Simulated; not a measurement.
## Stationary points along a deformation path in TaRu

The calculation used an electronic-structure code, DFT PBE, scalar-relativistic, plane waves, PAW. The runs took a 520 eV cutoff, a Γ-centred 18×18×16 mesh and Gaussian smearing (0.15 eV). Spin–orbit coupling is left out, which can shift energies with elements as heavy as these. No spin polarisation. Energies are free energies at this smearing, counted from the undisturbed cell; pressure is positive in compression.

The starting cell (as given, not relaxed at this level; it stands at 3.2 GPa, and it needn't be the usual structure):

```
Ta Ru
1.0
     3.05300    0.00000    0.00000
     0.00000    3.05300    0.00000
     0.00000    0.00000    3.38900
Ta Ru
1 1
Cartesian
  1.5265 1.5265 1.6945
  0.0000 0.0000 0.0000
```

At fixed volume and fractional coordinates, lengths along (0.000, 0.000, 1.000) are scaled against those across it; ρ is that ratio over its starting value. V = 15.794 Å³/atom. Δσ is the stress along the axis less the mean stress across it (compression positive).

```
    ρ  ΔE (meV/atom)  Δσ (GPa) space group
0.800           49.1     12.72       P4/mmm
0.850           24.4      0.44       P4/mmm
0.920           28.4      4.27       P4/mmm
0.960           11.1      6.53       P4/mmm
1.000            0.0      1.00       P4/mmm
1.050            8.9     -6.62       P4/mmm
1.100           40.7    -14.04       P4/mmm
1.200          131.8    -15.41       P4/mmm
1.300          214.8    -17.67       P4/mmm
```

**Question.** How does the stress give the slope of the energy, and where is the energy stationary?

**Answer.** Along the path d ln(length) is 2/3 d ln ρ on the axis and −1/3 d ln ρ across it, so dE/d ln ρ = −(2/3) V Δσ: the energy falls with ρ where Δσ is positive. Δσ vanishes or changes sign between ρ = 0.850 and 0.920, at least a minimum and a maximum (the energy rises over this step, yet the slope at both ends points the other way); between ρ = 1.000 and 1.050, a minimum (near 1.01 by linear interpolation). Pairs of stationary points between two samples would go unseen, and could change a minimum read from distant neighbours into a maximum.

**Question.** Integrate that slope from ρ = 1 to 0.850 by the trapezoid rule.

**Answer.** With V/N in Å³ and 1 eV/Å³ = 160.2 GPa the slopes at ρ = 1.000, 0.960, 0.920, 0.850 are -66, -429, -281, -29 meV/atom per unit of ln ρ. The steps add 10.1 + 15.1 + 12.3 = 37.5 meV/atom, against 24.4 from the energies; the trapezoid rule misses the curvature of the slope within each step.

In a metal these slopes depend on the k mesh and the smearing.

Cost: 9 runs of about 3 core-minutes in all, on Intel Xeon Platinum 8259CL (Skylake/Cascade Lake) (shared hosts).